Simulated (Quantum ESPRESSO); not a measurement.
A run of Quantum ESPRESSO 7.5 is set up as follows.

The input pw.in:

```
&CONTROL
  calculation = 'scf'
  prefix = 'pwscf'
  outdir = './tmp'
  pseudo_dir = './pseudo'
  tprnfor = .true.
  tstress = .true.
  disk_io = 'low'
/
&SYSTEM
  ibrav = 0
  celldm(1) = 8
  nat = 5
  ntyp = 3
  ecutwfc = 60
  ecutrho = 480
  nbnd = 20
  occupations = 'smearing'
  smearing = 'fd'
  degauss = 0.00367493
/
&ELECTRONS
  conv_thr = 1d-09
  electron_maxstep = 120
  mixing_beta = 0.5
/
ATOMIC_SPECIES
Cd   112.4140 Cd.pbe-dn-rrkjus_psl.0.3.1.UPF
O     15.9990 O.pbe-n-kjpaw_psl.0.1.UPF
H      1.0080 H.pbe-rrkjus_psl.1.0.0.UPF
CELL_PARAMETERS alat
  0.9070264119905   0.0000000000000   0.0000000000000
 -0.4535132060071   0.7855079146893   0.0000000000000
  0.0000000000000   0.0000000000000   1.0491270477288
ATOMIC_POSITIONS crystal
Cd     0.3333333333    0.6666666667    0.9873000000
O      0.6666666667    0.3333333333    0.2118940000
O      0.0000000000    0.0000000000    0.7861940000
H      0.6666666667    0.3333333333    0.4318850000
H      0.0000000000    0.0000000000    0.0080770000
K_POINTS automatic
8 8 6 0 0 0
```

pp_density.in

```
&INPUTPP
  prefix = 'pwscf'
  outdir = './tmp'
  filplot = 'density.dat'
  plot_num = 0
/
&PLOT
  nfile = 1
  filepp(1) = 'density.dat'
  iflag = 3
  output_format = 6
  fileout = 'density.cube'
/
```

pp_potential.in

```
&INPUTPP
  prefix = 'pwscf'
  outdir = './tmp'
  filplot = 'potential.dat'
  plot_num = 11
/
&PLOT
  nfile = 1
  filepp(1) = 'potential.dat'
  iflag = 3
  output_format = 6
  fileout = 'potential.cube'
/
```

Potentials or basis: SSSP 1.3 efficiency PBE.

Run with:

```sh
$ OMP_NUM_THREADS=1 pw.x -in pw.in > pw.out
$ OMP_NUM_THREADS=1 pp.x -in pp_density.in > pp_density.out
$ OMP_NUM_THREADS=1 pp.x -in pp_potential.in > pp_potential.out
```

(1) Predict the pressure.

(2) What does it give for the band gap on the k mesh?

(3) What does it give for the largest force?

Answers

(1) -1.2 GPa.

(2) 1.22 eV, indirect (least direct gap 1.73 eV).

(3) 0.309 eV/Å.

Run time: the PBE single point behind this (5 atoms in its input) took 51 s (wall time) on one thread of Arm Neoverse V2. The host was shared, so the time is rough.
